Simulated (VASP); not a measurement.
# TiSe2 (P-3m1) in VASP: further runs, part 2 of 3

VASP 6.6.1.

### 3 Single point, PBE

The COD entry that gives the cell may itself be a prediction, so a difference from it is no test against experiment.

File INCAR:

```
ALGO     = Normal         # electronic algorithm
EDIFF    = 1E-6           # SCF threshold, eV
ENCUT    = 520            # plane-wave cutoff, eV
GGA      = PE             # functional
ISIF     = 2              # what is computed and relaxed
ISMEAR   = 0              # smearing method
LASPH    = T              # aspherical terms in the spheres
LCHARG   = F              # write CHGCAR
LREAL    = F              # projectors in reciprocal space
LWAVE    = F              # write WAVECAR
NBANDS   = 19             # bands
NELM     = 100            # most SCF steps
PREC     = Accurate       # precision mode
SIGMA    = 0.02           # smearing width, eV
```

File KPOINTS:

```
k-points
0
Gamma
  9 9 5
```

File POSCAR:

```
TiSe2
1.0
    3.5360000000      0.0000000000      0.0000000000
   -1.7680000000      3.0622658278      0.0000000000
    0.0000000000      0.0000000000      6.0040000000
Se Ti
2 1
Direct
    0.6666666667      0.3333333333      0.7448000000
    0.3333333333      0.6666666667      0.2552000000
    0.0000000000      0.0000000000      0.0000000000
```

Potentials or basis: VASP PAW PBE potentials, release 64 (Se, Ti_sv).

Started as:

```console
$ cat potpaw_PBE.64/Se/POTCAR potpaw_PBE.64/Ti_sv/POTCAR > POTCAR
$ mpirun -np 1 vasp_std > vasp.out
```

OUTCAR:

```text
EDIFF = 1E-6
   ENCUT = 520
   GGA = PE
   ISIF = 2
   ISMEAR = 0
   LASPH = T
   LREAL = F
   NELM = 100
   PREC = Accurate

 ion  position               nearest neighbor table
   1  0.667  0.333  0.745-   3 2.55   3 2.55   3 2.55
   2  0.333  0.667  0.255-   3 2.55   3 2.55   3 2.55
   3  0.000  0.000  0.000-   1 2.55   2 2.55   1 2.55   2 2.55   1 2.55   2 2.55

  LATTYP: Found a hexagonal cell.
 ALAT       =     3.5360000000
 C/A-ratio  =     1.6979638009

  Lattice vectors:

 A1 = (   3.5360000000,   0.0000000000,   0.0000000000)
 A2 = (  -1.7680000000,   3.0622658278,   0.0000000000)
 A3 = (   0.0000000000,   0.0000000000,   6.0040000000)

Analysis of symmetry for initial positions (statically):
=====================================================================
 Subroutine PRICEL returns:
 Original cell was already a primitive cell.

 Routine SETGRP: Setting up the symmetry group for a
 hexagonal supercell.

 Subroutine GETGRP returns: Found 12 space group operations
 (whereof 12 operations were pure point group operations)
 out of a pool of 24 trial point group operations.

The static configuration has the point symmetry D_3d.

Analysis of symmetry for dynamics (positions and initial velocities):
=====================================================================
 Subroutine PRICEL returns:
 Original cell was already a primitive cell.

 Routine SETGRP: Setting up the symmetry group for a
 hexagonal supercell.

 Subroutine GETGRP returns: Found 12 space group operations
 (whereof 12 operations were pure point group operations)
 out of a pool of 24 trial point group operations.

The dynamic configuration has the point symmetry D_3d.

 Subroutine INISYM returns: Found 12 space group operations
 (whereof 12 operations are pure point group operations),
 and found     1 'primitive' translations

----------------------------------------------------------------------------------------

                                     Primitive cell

  volume of cell :      65.0123

  direct lattice vectors                    reciprocal lattice vectors
     3.536000000  0.000000000  0.000000000     0.282805430  0.163277791  0.000000000
    -1.768000000  3.062265828  0.000000000     0.000000000  0.326555582  0.000000000
     0.000000000  0.000000000  6.004000000     0.000000000  0.000000000  0.166555630

  length of vectors
     3.536000000  3.536000000  6.004000000     0.326555582  0.326555582  0.166555630

  position of ions in fractional coordinates (direct lattice)
     0.666666667  0.333333333  0.744800000
     0.333333333  0.666666667  0.255200000
     0.000000000  0.000000000  0.000000000

  ion indices of the primitive-cell ions
   primitive index   ion index
                 1           1
                 2           2
                 3           3

----------------------------------------------------------------------------------------

 KPOINTS: k-points

Automatic generation of k-mesh.
 Grid dimensions read from file:
 generate k-points for:    9    9    5

 Generating k-lattice:

  Cartesian coordinates                     Fractional coordinates (reciprocal lattice)
     0.031422826  0.018141977  0.000000000     0.111111111  0.000000000  0.000000000
     0.000000000  0.036283954  0.000000000     0.000000000  0.111111111  0.000000000
     0.000000000  0.000000000  0.033311126     0.000000000  0.000000000  0.200000000

  Length of vectors
     0.036283954  0.036283954  0.033311126

  Shift w.r.t. Gamma in fractional coordinates (k-lattice)
     0.000000000  0.000000000  0.000000000

 Subroutine IBZKPT returns following result:
 ===========================================

 Found     50 irreducible k-points:

 Following reciprocal coordinates:
            Coordinates               Weight
  0.000000  0.000000  0.000000      1.000000
  0.111111 -0.000000  0.000000      6.000000
  0.222222  0.000000  0.000000      6.000000
  0.333333 -0.000000  0.000000      6.000000
  0.444444  0.000000  0.000000      6.000000
  0.111111  0.111111  0.000000      6.000000
[... 16 lines left out ...]
  0.222222  0.111111  0.200000     12.000000
 -0.111111  0.333333  0.200000     12.000000
 [... further k-points ...]
   k-points           NKPTS =     50   k-points in BZ     NKDIM =     50   number of bands    NBANDS=     19
   number of dos      NEDOS =    301   number of ions     NIONS =      3
   total plane-waves  NPLWV =  37632
   dimension x,y,z NGX =    28 NGY =   28 NGZ =   48
   dimension x,y,z NGXF=    56 NGYF=   56 NGZF=   96
   ions per type =               2   1
   NGX,Y,Z   is equivalent  to a cutoff of  13.16, 13.16, 13.29 a.u.
   NGXF,Y,Z  is equivalent  to a cutoff of  26.33, 26.33, 26.58 a.u.
 SYSTEM =  unknown system
   PREC   = accura    normal or accurate (medium, high low for compatibility)
   ISTART =      0    job   : 0-new  1-cont  2-samecut
   ICHARG =      2    charge: 1-file 2-atom 10-const
   ISPIN  =      1    spin polarized calculation?
   LNONCOLLINEAR =      F non collinear calculations
   LSORBIT =      F    spin-orbit coupling
   LASPH  =      T    aspherical Exc in radial PAW
   ENCUT  =  520.0 eV  38.22 Ry    6.18 a.u.   6.57  6.57 11.16*2*pi/ulx,y,z
   NELM   =    100;   NELMIN=  2; NELMDL= -5     # of ELM steps
   EDIFF  = 0.1E-05   stopping-criterion for ELM
   LREAL  =      F    real-space projection
   EDIFFG = 0.1E-04   stopping-criterion for IOM
   NSW    =      0    number of steps for IOM
   IBRION =     -1    ionic relax: 0-MD 1-quasi-New 2-CG
   NFREE  =      0    steps in history (QN), initial steepest desc. (CG)
   ISIF   =      2    stress and relaxation
   ISYM   =      2    0-nonsym 1-usesym 2-fastsym
   POTIM  = 0.5000    time-step for ionic-motion
   TEBEG  =    0.0;   TEEND  =   0.0 temperature during run
   PSTRESS=    0.0 pullay stress
   NELECT =      24.0000    total number of electrons
   NUPDOWN=      -1.0000    fix difference up-down
   EMIN   =  10.00;   EMAX   =-10.00  energy-range for DOS
   EFERMI =   0.00;   METHOD = LEGACY
   ISMEAR =     0;   SIGMA  =   0.02  broadening in eV -4-tet -1-fermi 0-gaus
   EFERMI_NEDOS =   21; number of points for ismear=-14 and -15
   IALGO  =     38    algorithm
   IMIX   =      4    mixing-type and parameters
     AMIX     =   0.40;   BMIX     =  1.00
     AMIX_MAG =   1.60;   BMIX_MAG =  1.00
  volume/ion in A,a.u.               =      21.67       146.24
  Fermi-wavevector in a.u.,A,eV,Ry     =   1.174393  2.219280 18.765127  1.379198
  Thomas-Fermi vector in A             =   2.310790
   LORBIT       =      0    0 simple, 1 ext, 2 COOP (PROOUT), +10 PAW based schemes
   GGA     = PE    functional components
   LHFCALC =     F    Hartree Fock is set to
   AEXX    =    0.0000 exact exchange contribution
   IVDW    =     0    specifies the selected vdW correction
   LEPSILON=     F    determine dielectric tensor
   LRPA    =     F    only Hartree local field effects (RPA)
 non-spin polarized calculation
 Gauss-broadening in eV      SIGMA  =   0.02
  energy-cutoff  :      520.00
  volume of cell :       65.01
 maximum number of plane-waves:      1780
 NGX is ok and might be reduce to    28
   NGX = 13   NGY = 13   NGZ = 23

 number of electron      24.0000001 magnetization

 Free energy of the ion-electron system (eV)
  ---------------------------------------------------
  ext. energy  EPLUGINS =         0.00000000
  ---------------------------------------------------
  free energy    TOTEN  =       -18.17852792 eV

  energy without entropy =      -18.17827186  energy(sigma->0) =      -18.17839989

 E-fermi :   4.8286     XC(G=0):  -9.9977

 val. band max:        4.8216504730   @ k =   0.0000   0.4444   0.2000
 cond. band min:       4.8450039707   @ k =   0.0000   0.3333   0.4000
 fundamental gap:      0.0233534976
 Fermi energy:         4.8285786886

 k-point     1 :       0.0000    0.0000    0.0000
  band No.  band energies     occupation
      1     -52.8148      2.00000
      2     -29.0387      2.00000
      3     -29.0311      2.00000
      4     -29.0311      2.00000
      5      -9.1609      2.00000
      6      -7.7325      2.00000
[... 11 lines left out ...]
     18      10.4457      0.00000
     19      10.6300      0.00000
[... 489 lines left out ...]
      3     -29.0471      2.00000
      4     -29.0264      2.00000
      5      -8.2856      2.00000
      6      -7.5642      2.00000
[... 11 lines left out ...]
     18      11.9413      0.00000
     19      12.3396      0.00000

 [... further k-points ...]

------------------------ aborting loop because EDIFF is reached ----------------------------------------

  FORCE on cell =-STRESS in cart. coord.  units (eV):
  Direction    XX          YY          ZZ          XY          YZ          ZX
  --------------------------------------------------------------------------------------
  -------------------------------------------------------------------------------------
  Total        0.4606182      0.4606182      0.9433897      0.0000000      0.0000000      0.0000000
  in kB       11.3515673     11.3515673     23.2490852      0.0000000      0.0000000      0.0000000
  external PRESSURE =      15.3174066 kB  Pullay stress =       0.0000000 kB

 VOLUME and BASIS-vectors are now :
 -----------------------------------------------------------------------------
  energy-cutoff  :      520.00
  volume of cell :       65.01
      direct lattice vectors                 reciprocal lattice vectors
     3.536000000  0.000000000  0.000000000     0.282805430  0.163277791  0.000000000
    -1.768000000  3.062265828  0.000000000     0.000000000  0.326555582  0.000000000
     0.000000000  0.000000000  6.004000000     0.000000000  0.000000000  0.166555630

 POSITION                                       TOTAL-FORCE (eV/Angst)
 -----------------------------------------------------------------------------------
      1.76800      1.02076      4.47178         0.000000      0.000000     -0.090301
     -0.00000      2.04151      1.53222        -0.000000     -0.000000      0.090301
      0.00000      0.00000      0.00000         0.000000      0.000000      0.000000
 -----------------------------------------------------------------------------------
    total drift:                                0.000000     -0.000000     -0.000000

  FREE ENERGIE OF THE ION-ELECTRON SYSTEM (eV)
  ---------------------------------------------------
  free  energy   TOTEN  =       -18.1785279159 eV

  energy  without entropy=      -18.1782718640  energy(sigma->0) =      -18.17839989
```

Wall time 65 s (1 thread of Intel Xeon Platinum 8375C at 2.90GHz (Ice Lake), shared host); peak memory 0.21 GiB.

Results:

- Free energy: -18.1785 eV
- Pressure: 1.5 GPa
- Largest force: 0.090 eV/Å
- Band gap on the k mesh: none (metal or under the smearing width)

Forces on the atoms (eV/Å):
```
Se   0.000  0.000 -0.090
Se   0.000  0.000  0.090
Ti   0.000  0.000  0.000
```

Levels at points of the mesh, in eV from the Fermi level:
```
           k point  band 10  band 11  band 12  band 13  band 14  band 15
(0.00, 0.00, 0.00)     0.15     0.43     0.43     0.44     0.44     0.62
```

Caveat: this functional lacks dispersion, which binds the layers, so the pressure and a relaxed spacing across them are unreliable.

[end of part 2 of 3]
